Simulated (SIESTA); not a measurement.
NaBi, 2 atoms in the cell. Symmetry: P4/mmm, No. 123, tetragonal system. Conventional cell: a = 3.405 Å, b = 3.405 Å, c = 4.867 Å, α = 90.00°, β = 90.00°, γ = 90.00°. Bi (site symmetry 4/mmm) has 4 Bi at 3.41 Å and 8 Na at 3.42 Å as nearest neighbours. Na (site symmetry 4/mmm) is surrounded by 4 Na at 3.41 Å and 8 Bi at 3.42 Å. The cell is a database's computed one.

| Property | Result |
| --- | --- |
| Program | SIESTA 5.4.2 |
| Task | band structure |
| Functional | PBE |
| Potentials or basis | PseudoDojo 0.4 standard (PBE files) |
| Basis | TZDP (energy shift 0.01 Ry) |
| Grid cutoff | 800 Ry |
| Energy shift | 0.01 Ry |
| k mesh | 8 × 8 × 6 |
| Occupations | fermi-dirac, width 0.05 eV |
| Spin | no spin polarisation |

Potentials or basis: PseudoDojo 0.4 standard (PBE files), TZDP (energy shift 0.01 Ry).

Run with:

```console
$ siesta NaBi.fdf > NaBi.out 2>&1
```

Hardware: 1 thread of Arm Neoverse V2, with other jobs on the host.

Problem. Estimate the wall time of this run.

Solution. It took 50 s on 1 thread of Arm Neoverse V2 (shared host), peak memory 0.37 GiB. Counts: scf iterations 10, k points 223, bands 40.
